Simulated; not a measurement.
CdAu: one input, then a changed one

The cell is a measured one (Crystallography Open Database entry 9008803); the temperature and pressure of the measurement aren't taken into account, and nothing was relaxed. It was measured hot, at 673 K.

First run: DFT, PBEsol, all-electron LAPW, scalar-relativistic.

Command: `dft run input.yaml --threads 1 --pin off --max-ram 2048MiB --backend cpu --events-out ev --progress --plain --runs-dir out` The run took 23 s on 1 thread of Arm Neoverse V2 (shared host), peak memory 0.43 GiB.

```yaml
crystal:
  lattice:
    - [3.34, 0.0, 0.0]
    - [0.0, 3.34, 0.0]
    - [0.0, 0.0, 3.34]
  atoms:
    - { symbol: Cd, position: [0.5, 0.5, 0.5] }
    - { symbol: Au, position: [0.0, 0.0, 0.0] }
kpoints:
  mp_grid: { grid: [10, 10, 10] }
  band_path:
    path:
      - [0.0, 0.0, 0.0]
      - [0.0, 0.5, 0.0]
      - [0.5, 0.5, 0.0]
      - [0.0, 0.0, 0.0]
      - [0.5, 0.5, 0.5]
      - [0.0, 0.5, 0.0]
      - [0.5, 0.5, 0.5]
      - [0.5, 0.5, 0.0]
    npoints: 5
scf:
  occupations: { method: fermi_dirac, width: 0.03 }
hamiltonian:
  xc: pbesol
  pseudopotentials: { kind: all_electron, lapw: { basis_error: 0.0005 } }
output:
  forces: true
  stress: true
  eigenvalues: true
```

Result: converged; pressure -2.30 GPa; 9 SCF iterations.

No spin–orbit coupling, which matters for the heavy atoms here.

The input is then changed:

```diff
@@ -21,5 +21,6 @@
     npoints: 5
 scf:
-  occupations: { method: fermi_dirac, width: 0.03 }
+  occupations: { method: tetrahedron_uncorrected }
+  n_extra_bands: 1
 hamiltonian:
   xc: pbesol
@@ -29,3 +30,5 @@
   stress: true
   eigenvalues: true
+magnetization:
+  spin_polarized: true
```

Problem. Predict the outcome of the changed run.

Solution. It converged; pressure -1.96 GPa; moment 0.00 μB; 12 SCF iterations.

The results part of its log:

```
SCF 1 converged in 12 iterations: F = -669247.971138 eV  dr2 = 3.02e-8
NSCF: frozen V_eff on 36 k-points
SCF converged after 12 iterations
Magnetization: 0.0000 μB (31.5000 up, 31.5000 down)
Absolute magnetization: 0.0000 μB (∫|ρ↑−ρ↓|)
Spin contamination: 0.0000 ħ² per cell (⟨S²⟩ above its minimum at these occupations)
Per-site moments (μB) at R_I (Å): [(-6.996707213602349e-9, 1.438296618824384), (5.212321241288009e-9, 1.4542281867136624)]
Free energy (F): -669247.971138 eV
Harris-Foulkes:  -669247.971138 eV  (|F-HF|=5.47e-8)
Internal energy: -669247.971035 eV  (E = F + TS)
E sigma→0 (E₀):  -669247.971138 eV
Entropy (-TS):   -0.000103 eV (-0.052 meV/atom)
Fermi energy:    20.592591 eV
--- Per-component energies (eV) ---
  E_band       = -4324.179633
  E_kinetic    = 748691.264305
  E_xc         = -13909.842644
  E_electrostatic = -1404029.392695  (all electrons and nuclei)
  E_smearing   = -0.000103  (= −TS)
  E_closure    = 0.000000  (closes the sum)
  E_atoms      = -669242.625780  (free atoms, spherical and without spin; not in F)
  Σ components = -669247.971138   (vs F -669247.971138, Δ=0.00e0)
  Basis errors (estimates in eV, not in F): energy 1.3e-4 per atom: plane waves 1.2e-4 (6.2e-5 summed), levels above the bands 0.0e0, relativity 6.2e-9, radial functions 1.4e-5, core shells 1.8e-7; eigenvalues (radial functions only) 8.9e-7; not estimated: angular momenta, meshes, grids; target (lapw.basis_error) 5.0e-4; muffin-tin radii Cd 1.438 Å, Au 1.454 Å
--- Forces (eV/Å), atoms counted from 1 ---
  atom   1  Cd     0.00000000     0.00000000     0.00000000
  atom   2  Au    -0.00000000     0.00000000    -0.00000000
  max |Σ_I F_I| component: 5.23e-30 eV/Å
--- Stress (GPa, compression-positive) ---
       -1.958601      -0.000000       0.000000
       -0.000000      -1.958601      -0.000000
        0.000000      -0.000000      -1.958601
  P = ⅓ Tr σ = -1.9586 GPa (-19.586 kbar)
--- Band table (eV; the first three rows and the last of 112) ---
  k-point 0 ↑: bands = ["-302.3708", "-302.3708", "-302.3708", "-302.3556", "-302.3556", "-85.2648", "-82.0488", "-58.3393", "-58.3284", "-58.3284", "-58.3284", "-58.3197", "-58.3197", "-58.3197", "-43.1339", "-43.1339", "-43.1339", "-36.6435", "-36.6435", "-36.6435", "10.9867", "11.2485", "11.2485", "11.9788", "11.9788", "11.9788", "15.7130", "15.7130", "17.0065", "17.0065", "17.0065", "25.3590", "25.3590"]
  k-point 1 ↑: bands = ["-302.3708", "-302.3708", "-302.3708", "-302.3556", "-302.3556", "-85.2648", "-82.0488", "-58.3393", "-58.3284", "-58.3284", "-58.3284", "-58.3197", "-58.3197", "-58.3197", "-43.1346", "-43.1338", "-43.1338", "-36.6453", "-36.6434", "-36.6434", "11.1445", "11.2733", "11.3080", "11.9679", "11.9679", "11.9924", "15.6846", "15.7565", "16.8980", "16.8980", "16.9855", "24.1284", "25.6750"]
  k-point 2 ↑: bands = ["-302.3708", "-302.3708", "-302.3708", "-302.3556", "-302.3556", "-85.2647", "-82.0487", "-58.3393", "-58.3284", "-58.3284", "-58.3284", "-58.3198", "-58.3197", "-58.3197", "-43.1365", "-43.1336", "-43.1336", "-36.6501", "-36.6432", "-36.6432", "11.3398", "11.4090", "11.6656", "11.9398", "11.9398", "12.0285", "15.6082", "15.8690", "16.6348", "16.6348", "16.9301", "22.0694", "26.5576"]
  k-point 55 ↓: bands = ["-302.3708", "-302.3708", "-302.3708", "-302.3556", "-302.3556", "-85.2638", "-82.0480", "-58.3393", "-58.3284", "-58.3284", "-58.3284", "-58.3198", "-58.3198", "-58.3198", "-43.1403", "-43.1403", "-43.1403", "-36.6594", "-36.6594", "-36.6594", "11.5095", "11.5095", "11.5095", "12.4119", "12.4119", "14.9325", "14.9325", "14.9325", "17.4382", "17.4382", "22.4760", "22.7994", "24.5238"]
```
